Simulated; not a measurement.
**How far is PAW off for ZrGa3?**

```
CELL_PARAMETERS angstrom
-1.98550 1.98550 4.36450
1.98550 -1.98550 4.36450
1.98550 1.98550 -4.36450
ATOMIC_POSITIONS crystal
Zr 0.00000 0.00000 0.00000
Ga 0.50000 0.50000 0.00000
Ga 0.75000 0.25000 0.50000
Ga 0.25000 0.75000 0.50000
```

Atoms are numbered in the order listed.

The cell comes from COD entry 1523054, which wasn't checked; take it as a given geometry. It is an old determination, and later ones may differ.

Spin polarisation is left out, and whether a magnetic state lies lower isn't shown here.

Methods: DFT, PBE, PAW with the program's default frozen-core files, scalar-relativistic; DFT, PBE, all-electron PAW with datasets made for the crystal, scalar-relativistic; DFT, PBE, all-electron LAPW, scalar-relativistic.

For PAW: a Γ-centred 12×12×12 k mesh, Fermi–Dirac smearing of 0.03 eV, cutoff 420 eV, no spin polarisation. The crystal-made all-electron datasets (AE datasets) take a cutoff of 240 eV at this cell. LAPW targets a basis error of 1 meV/atom. The runs share mesh, smearing and spin set-up. Plane-wave (PAW) pressures include the program's estimate of the Pulay term.

Stress and pressure are positive in compression.

No spin–orbit coupling: at heavy atoms the gradients can be off by tens of per cent for that reason.

In a metal, gradients converge slowly with the k mesh: the values move by tens of per cent from one mesh to another, at times in sign, so only the comparison on one mesh counts.

Levels count from the Fermi level.

| quantity | PAW | AE datasets | LAPW |
| --- | --- | --- | --- |
| pressure (GPa) | 2.22 | 2.26 | 2.26 |
| stress xx (GPa) | -0.85 | -0.80 | -0.80 |
| stress zz (GPa) | 8.35 | 8.39 | 8.39 |
| highest filled level at Γ (eV) | -0.531 | -0.528 | -0.529 |
| lowest empty level at Γ (eV) | 1.661 | 1.662 | 1.662 |
| highest filled level at N (eV) | -0.223 | -0.223 | -0.223 |
| lowest empty level at N (eV) | 0.612 | 0.613 | 0.613 |
| field gradient Vzz at Zr1 (10²¹ V/m²) | -4.69 | -4.68 | – |
| field gradient Vzz at Ga2 (10²¹ V/m²) | 9.75 | 9.75 | – |
| field gradient Vzz at Ga3 (10²¹ V/m²) | -4.73 | -4.74 | – |

PAW's pressure differs from the LAPW value by -0.04 GPa.

Run times: 3 timed runs behind this (inputs of 4 atoms) took 55 s to 3.4 min of wall time each, on one thread (processor not recorded). The program was a development build.
